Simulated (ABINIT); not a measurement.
# Te2Pd (Merenskyite) (P-3m1) in ABINIT: notebook, part 2 of 2

ABINIT 10.8.3 (patched build).

## Step 3: Band structure, PBE

run.abi

```
ndtset 2

pp_dirpath "./"
pseudos "Te.GGA_PBE-JTH.xml, Pd.GGA_PBE-JTH.xml"

acell 3*1.0
rprim
     7.6278795021     0.0000000000     0.0000000000
    -3.8139397510     6.6059374258     0.0000000000
     0.0000000000     0.0000000000     9.6871140601
ntypat 2
znucl 52 46
natom 3
typat 1 1 2
xred
     0.6666666667     0.3333333333     0.7500000000
     0.3333333333     0.6666666667     0.2500000000
     0.0000000000     0.0000000000     0.0000000000

ecut 23.0
pawecutdg 45.0

ixc 11

occopt 3
tsmear 0.05 eV

nstep 100

iomode 3
prtwf 0
prteig 0
prtebands 0
prtden1 1
prtvha1 1
prtvclmb1 1
prtpot1 1

kptopt1 1
ngkpt1 8 8 5
nshiftk1 1
shiftk1 0.0 0.0 0.0
nband1 19
tolvrs1 1.0e-9

iscf2 -2
getden2 1
nband2 23
nbdbuf2 2
tolwfr2 1.0e-12
kptopt2 -7
ndivsm2 6
prteig2 1
prtvol2 -3
kptbounds2
     0.0000000000     0.0000000000     0.0000000000
     0.5000000000     0.0000000000     0.0000000000
     0.3333333333     0.3333333333     0.0000000000
     0.0000000000     0.0000000000     0.0000000000
     0.0000000000     0.0000000000     0.5000000000
     0.5000000000     0.0000000000     0.5000000000
     0.3333333333     0.3333333333     0.5000000000
     0.0000000000     0.0000000000     0.5000000000
```

Potentials or basis: JTH PAW PBE v2.0.

The run is started by

```console
$ abinit run.abi > log 2>&1
```

run.abo:

```text
.Version 10.8.3 of ABINIT
 DATASET    1 : space group P-3 m 1 (#164); Bravais hP (primitive hexag.)
================================================================================
 Values of the parameters that define the memory need for DATASET  1.
     intxc =       0    ionmov =       0      iscf =      17    lmnmax =      18
     lnmax =       6     mgfft =      45  mpssoang =       3    mqgrid =    3001
     natom =       3  nloc_mem =       2    nspden =       1   nspinor =       1
    nsppol =       1      nsym =      12    n1xccc =       1    ntypat =       2
    occopt =       3   xclevel =       2
       mpw =        2582          nfft =       58320          nkpt =          40
 PAW method is used; the additional fine FFT grid is defined by:
   mgfftf=        60    nfftf =    138240
================================================================================
================================================================================

 DATASET    2 : space group P-3 m 1 (#164); Bravais hP (primitive hexag.)
================================================================================
 Values of the parameters that define the memory need for DATASET  2.
     intxc =       0    ionmov =       0      iscf =      -2    lmnmax =      18
     lnmax =       6     mgfft =      45  mpssoang =       3    mqgrid =    3001
     natom =       3  nloc_mem =       2    nspden =       1   nspinor =       1
    nsppol =       1      nsym =      12    n1xccc =       1    ntypat =       2
    occopt =       3   xclevel =       2
       mpw =        2605          nfft =       58320          nkpt =          64
 PAW method is used; the additional fine FFT grid is defined by:
   mgfftf=        60    nfftf =    138240
================================================================================
================================================================================

--------------------------------------------------------------------------------
------------- Echo of variables that govern the present computation ------------
--------------------------------------------------------------------------------
 -outvars: echo values of preprocessed input variables --------
            acell      1.0000000000E+00  1.0000000000E+00  1.0000000000E+00 Bohr
[... 896 lines left out ...]
  -3.26050   -2.00331   -2.00331   -1.99818   -0.62652   -0.50255   -0.35107   -0.32313
  -0.32294   -0.25735   -0.25713   -0.21043   -0.13964   -0.13527   -0.09447   -0.08753
  -0.05806   -0.00331    0.07725    0.11158    0.11827    0.23197    0.23387
 kpt#   3, nband= 23, wtk=  1.00000, kpt=  0.1000  0.0000  0.0000 (reduced coord)
  -3.26050   -2.00332   -2.00331   -1.99818   -0.62371   -0.50420   -0.34788   -0.32157
  -0.32080   -0.25924   -0.25817   -0.21227   -0.15994   -0.14620   -0.10332   -0.07887
  -0.05815    0.01457    0.08708    0.10904    0.12545    0.20558    0.21368
 kpt#   4, nband= 23, wtk=  1.00000, kpt=  0.1500  0.0000  0.0000 (reduced coord)
  -3.26050   -2.00333   -2.00331   -1.99818   -0.61909   -0.50687   -0.34269   -0.31905
  -0.31741   -0.26281   -0.25967   -0.21614   -0.18135   -0.15932   -0.11661   -0.06942
  -0.05970    0.03079    0.08656    0.12851    0.13574    0.18111    0.19697
 kpt#   5, nband= 23, wtk=  1.00000, kpt=  0.2000  0.0000  0.0000 (reduced coord)
[... 225 lines left out ...]
  -0.27834   -0.26401   -0.26209   -0.20693   -0.17898   -0.14986   -0.12569   -0.09926
  -0.07256    0.06682    0.06980    0.11609    0.13003    0.13028    0.18165
 kpt#  62, nband= 23, wtk=  1.00000, kpt=  0.0556  0.0556  0.5000 (reduced coord)
  -3.26050   -2.00332   -2.00331   -1.99818   -0.59339   -0.56479   -0.32541   -0.31912
  -0.27759   -0.26083   -0.26004   -0.19088   -0.18464   -0.15307   -0.12668   -0.07834
  -0.06563    0.06097    0.07182    0.10332    0.11984    0.12716    0.17100
 kpt#  63, nband= 23, wtk=  1.00000, kpt=  0.0278  0.0278  0.5000 (reduced coord)
  -3.26050   -2.00331   -2.00331   -1.99818   -0.59582   -0.56585   -0.32205   -0.32036
  -0.27786   -0.25874   -0.25852   -0.19041   -0.17264   -0.15352   -0.13792   -0.06099
  -0.05713    0.05353    0.07656    0.08548    0.11089    0.14447    0.16511
 kpt#  64, nband= 23, wtk=  1.00000, kpt=  0.0000  0.0000  0.5000 (reduced coord)
  -3.26050   -2.00330   -2.00330   -1.99818   -0.59664   -0.56621   -0.32080   -0.32080
  -0.27803   -0.25801   -0.25801   -0.19269   -0.15498   -0.15350   -0.15350   -0.05362
  -0.05362    0.04906    0.07979    0.07979    0.10664    0.16325    0.16347

== END DATASET(S) ==============================================================
================================================================================

 -outvars: echo values of variables after computation  --------
            acell      1.0000000000E+00  1.0000000000E+00  1.0000000000E+00 Bohr
           etotal1    -1.4548956293E+02
            fcart1     8.5308452423E-29 -1.3756832744E-28 -2.0991149603E-02
                      -3.8241720052E-29  5.6046355622E-29  2.0991149603E-02
                      -4.7066732371E-29  8.1521971814E-29  1.1564823173E-18
            rprim      7.6278795021E+00  0.0000000000E+00  0.0000000000E+00
                      -3.8139397510E+00  6.6059374258E+00  0.0000000000E+00
                       0.0000000000E+00  0.0000000000E+00  9.6871140601E+00
           strten1    -2.8408092777E-04 -2.8408092752E-04 -2.2172545131E-04
                       0.0000000000E+00  0.0000000000E+00 -2.5121862761E-13
           xangst      2.0182499987E+00  1.1652371800E+00  3.8446499974E+00
                       1.7638697117E-11  2.3304743600E+00  1.2815499991E+00
                       0.0000000000E+00  0.0000000000E+00  0.0000000000E+00
             xred      6.6666666667E-01  3.3333333333E-01  7.5000000000E-01
                       3.3333333333E-01  6.6666666667E-01  2.5000000000E-01
                       0.0000000000E+00  0.0000000000E+00  0.0000000000E+00
 Calculation completed.
```

What came out:

```
Free energy                                           : -3958.9727 eV
Pressure                                              : 7.7 GPa
Largest force                                         : 1.079 eV/Å
Band gap on the k mesh                                : none (metal or under the smearing width)
Valence electrons inside the program's atomic spheres : Te 3.09; Pd 17.06
```

Forces in eV/Å, atoms in the order of the input:
```
Te   0.000  0.000 -1.079
Te   0.000  0.000  1.079
Pd   0.000  0.000  0.000
```

Levels at the corners of the path, in eV from the Fermi level:
| point | band 12 | band 13 | band 14 | band 15 | band 16 | band 17 | band 18 | band 19 |
| --- | --- | --- | --- | --- | --- | --- | --- | --- |
| Γ | -2.41 | -0.25 | -0.25 | 0.81 | 0.81 | 1.72 | 2.99 | 5.25 |
| M | -3.38 | -3.27 | -3.01 | -2.52 | 0.12 | 2.35 | 3.73 | 5.93 |
| K | -3.56 | -1.90 | -1.90 | -1.63 | -0.38 | -0.38 | 3.96 | 6.76 |
| Γ | -2.41 | -0.25 | -0.25 | 0.81 | 0.81 | 1.72 | 2.99 | 5.25 |
| A | -1.94 | -0.91 | -0.87 | -0.87 | 1.84 | 1.84 | 4.64 | 5.47 |
| L | -3.39 | -3.05 | -2.33 | -0.39 | 0.37 | 1.24 | 4.82 | 5.22 |
| H | -3.74 | -3.43 | -2.73 | -2.73 | 2.40 | 2.40 | 7.32 | 7.41 |
| A | -1.94 | -0.91 | -0.87 | -0.87 | 1.84 | 1.84 | 4.64 | 5.47 |

Caveat: spin-orbit coupling is left out, which moves the levels of the heavy elements; the cell's inner coordinates are idealised or old, which leaves forces on the atoms.

## Step 4: Band structure, BLYP

run.abi: that of step 3 with these lines changed.

```diff
@@ -5,7 +5,7 @@
 
-acell 3*1.0
+acell 7.6278795021 7.6278795021 9.6871140601
 rprim
-     7.6278795021     0.0000000000     0.0000000000
-    -3.8139397510     6.6059374258     0.0000000000
-     0.0000000000     0.0000000000     9.6871140601
+     1.0000000000     0.0000000000     0.0000000000
+    -0.5000000000     0.8660254038     0.0000000000
+     0.0000000000     0.0000000000     1.0000000000
 ntypat 2
@@ -19,6 +19,6 @@
 
-ecut 23.0
+ecut 625.861884 eV
 pawecutdg 45.0
 
-ixc 11
+ixc -106131
 
@@ -33,2 +33,3 @@
 prtebands 0
+enunit 1
 prtden1 1
@@ -51,5 +52,4 @@
 kptopt2 -7
-ndivsm2 6
+ndivsm2 5
 prteig2 1
-prtvol2 -3
 kptbounds2
```

The run is started by

```console
$ abinit run.abi > log 2>&1
```

Results (log left out):

```yaml
Free_energy: -3955.7324 eV
Pressure: 14.3 GPa
Largest_force: 1.413 eV/Å
Band_gap_on_the_k_mesh: none (metal or under the smearing width)
Valence_electrons_inside_the_program's_atomic_spheres: Te 3.14; Pd 17.08
```

Forces on the atoms (eV/Å):
```
Te   0.000  0.000 -1.413
Te   0.000  0.000  1.413
Pd   0.000  0.000  0.000
```

Stress tensor (GPa, compression positive):
```
14.95  0.00  0.00
 0.00 14.95  0.00
 0.00  0.00 12.90
```

Levels at the corners of the path, in eV from the Fermi level:
| point | band 11 | band 12 | band 13 | band 14 | band 15 | band 16 | band 17 | band 18 | band 19 | band 20 |
| --- | --- | --- | --- | --- | --- | --- | --- | --- | --- | --- |
| Γ | -3.69 | -2.43 | -0.27 | -0.27 | 0.78 | 0.78 | 1.67 | 3.26 | 5.32 | 6.61 |
| M | -3.47 | -3.39 | -3.23 | -2.96 | -2.54 | 0.12 | 2.28 | 3.94 | 6.14 | 6.55 |
| K | -4.16 | -3.57 | -1.88 | -1.88 | -1.61 | -0.37 | -0.37 | 4.07 | 6.92 | 8.03 |
| Γ | -3.69 | -2.43 | -0.27 | -0.27 | 0.78 | 0.78 | 1.67 | 3.26 | 5.32 | 6.61 |
| A | -3.72 | -1.95 | -0.95 | -0.91 | -0.91 | 1.80 | 1.80 | 4.86 | 5.64 | 5.64 |
| L | -3.52 | -3.40 | -3.06 | -2.28 | -0.38 | 0.36 | 1.20 | 5.05 | 5.26 | 7.34 |
| H | -3.92 | -3.66 | -3.44 | -2.74 | -2.74 | 2.34 | 2.34 | 7.27 | 7.59 | 7.59 |
| A | -3.72 | -1.95 | -0.95 | -0.91 | -0.91 | 1.80 | 1.80 | 4.86 | 5.64 | 5.64 |

Caveat: the PAW data sets were made with another functional, which shifts forces and pressure a little; spin-orbit coupling is left out, which moves the levels of the heavy elements; the cell's inner coordinates are idealised or old, which leaves forces on the atoms.

## Step 5: The runs side by side

```csv
level,gap on the mesh (eV),pressure (GPa),largest force (eV/Å)
PW91,none,7.9,1.10
PBE,none,7.7,1.08
BLYP,none,14.3,1.41
```

Alike in all rows: task band structure; potentials or basis JTH PAW PBE v2.0; no spin polarisation; cell as given; k mesh 8 × 8 × 5; cutoff (eV) 626; smearing fermi-dirac 0.05 eV.

Every run on the cell as given and a fine mesh finds a metal. The pressure there spans 7.7 GPa (PBE) to 14.3 GPa (BLYP); a positive pressure means that this level wants a larger cell, a negative one a smaller.

Caveats: spin-orbit coupling is left out, which moves the levels of the heavy elements; the cell's inner coordinates are idealised or old, which leaves forces on the atoms; the PAW data sets were made with another functional, which shifts forces and pressure a little (some runs).

Absolute energies hang on the potentials; compare differences alone.
